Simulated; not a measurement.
## How the vibrations of BP change with volume

Theory: DFT LDA, scalar-relativistic, plane waves, PAW. Cutoff 420 eV, 10×10×10 k-points (Γ-centred), fixed occupations. No spin polarisation. Phonons by linear response, acoustic sum rule imposed.

The cell, relaxed at this level:
```cif
data_structure
_symmetry_space_group_name_H-M 'P 1'
_symmetry_Int_Tables_number 1
_cell_length_a 3.1752
_cell_length_b 3.1752
_cell_length_c 3.1752
_cell_angle_alpha 60.000
_cell_angle_beta 60.000
_cell_angle_gamma 60.000
_cell_volume 22.64
loop_
_atom_site_label
_atom_site_type_symbol
_atom_site_fract_x
_atom_site_fract_y
_atom_site_fract_z
_atom_site_occupancy
B1 B 0.00000 0.00000 0.00000 1
P1 P 0.75000 0.75000 0.75000 1
```

Cells at 0.98 and 1.02 times the equilibrium volume were relaxed in shape and atoms as far as symmetry leaves them free; γ = −d ln ν / d ln V, modes matched by rank.

Q: Give the optical frequencies at Γ without the LO field (cm⁻¹) at the three volumes and the mode Grüneisen parameters.

A:
```csv
0.98 V,V,1.02 V,γ,degeneracy
838,821,804,1.01,3
```

Q: What pressures hold the two strained cells, and what bulk modulus follows?

A: 3.69 GPa at 0.98 V and -3.35 GPa at 1.02 V, so B = −dP/d ln V ≈ 176 GPa.

Q: How does the gap respond?

A: It is 1.13, 1.15 and 1.17 eV at 0.98, 1 and 1.02 V: dE_g/d ln V = 1.2 eV.

Q: And the dielectric constants (a third of the trace)?

A: ε∞: 9.17, 9.18, 9.19; ε0: 9.4, 9.3, 9.3, in order of rising volume.

Wall-clock times, where recorded: LDA single point (2 runs, 2 atoms), 0.8 to 0.84 s each on one thread of Intel Xeon Platinum 8488C (Sapphire Rapids); LDA phonon run (3 runs), 16 to 17 s each on one thread of Intel Xeon Platinum 8488C (Sapphire Rapids); LDA cell relaxation (2 atoms), 18 s on one thread of Intel Xeon at 2.5 GHz (Skylake/Cascade Lake). This isn't a like-for-like benchmark. The hosts were shared, so the times are rough. The program was a development build.
